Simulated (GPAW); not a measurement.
Runs of GPAW 26.7.0 on Se. Symmetry: Pm-3m, No. 221, cubic system. The conventional cell has a = 2.811 Å, b = 2.811 Å, c = 2.811 Å, α = 90.00°, β = 90.00°, γ = 90.00°. Around Se (site symmetry m-3m) lie 6 Se at 2.81 Å. This isn't the form of Se at room conditions, which is trigonal, of chains.

```csv
task,level,potentials or basis,cell,k mesh,smearing,band path,band points,eigensolver,optimizer,fmax,gap on the mesh (eV),pressure (GPa)
band structure,PBEsol,"PAW data sets generated in the run's folder for this functional, pw",cell strained at random at fixed volume,9 × 9 × 9,gaussian 0.1 eV,"XGY,LGZ,NGM,RG",80,-,-,-,-,-1.8
single point,BLYP+D3(BJ),"PAW data sets generated in the run's folder for this functional, pw",as given,9 × 9 × 9,improved-tetrahedron-method,-,-,davidson,-,-,none,(a)
relaxation of cell and atoms,LDA,"the program's PAW data sets (release 1.2.1) made for this functional, pw",relaxed,7 × 7 × 7,fermi-dirac 0.05 eV,-,-,-,BFGS,0.02 eV/Å,none,0.0
single point,r2SCAN+D3(BJ),"GPAW PAW data sets (gpaw-data 1.2.1), pw",cell strained at random at fixed volume,9 × 9 × 9,fermi-dirac 0.1 eV,-,-,-,-,-,none,-0.7
band structure,LDA,"the program's PAW data sets (release 1.2.1) made for this functional, pw",as given,7 × 7 × 7,fermi-dirac 0.05 eV,"GXMGRX,MR",100,-,-,-,-,-3.8
```

Alike in all rows: no spin polarisation; cutoff (eV) 600.

Q: Fill in the values left out.

A: (a) 0.4.

Caveats: pairwise dispersion overbinds metals, which lowers pressure and volume (some runs); the real-space grid changes only in steps as the cell moves (some runs); the PAW data sets were made with another functional, which shifts forces and pressure a little (some runs).

A k mesh can miss the band edges, and the runs leave out spin-orbit coupling on Se.

A gap of «none» marks a metal or a gap under the smearing width.

Not every run made on this cell is shown here.

Wall time of the runs: BLYP+D3(BJ) single point, 4 s; LDA cell relaxation, 6.8 s; LDA band structure, 7.9 s; PBEsol band structure, 25 s; r2SCAN+D3(BJ) single point, 93 s. They ran on one thread of Arm Neoverse V2. Each time covers all that its run computed. The hosts were shared with other jobs, which can slow a run.
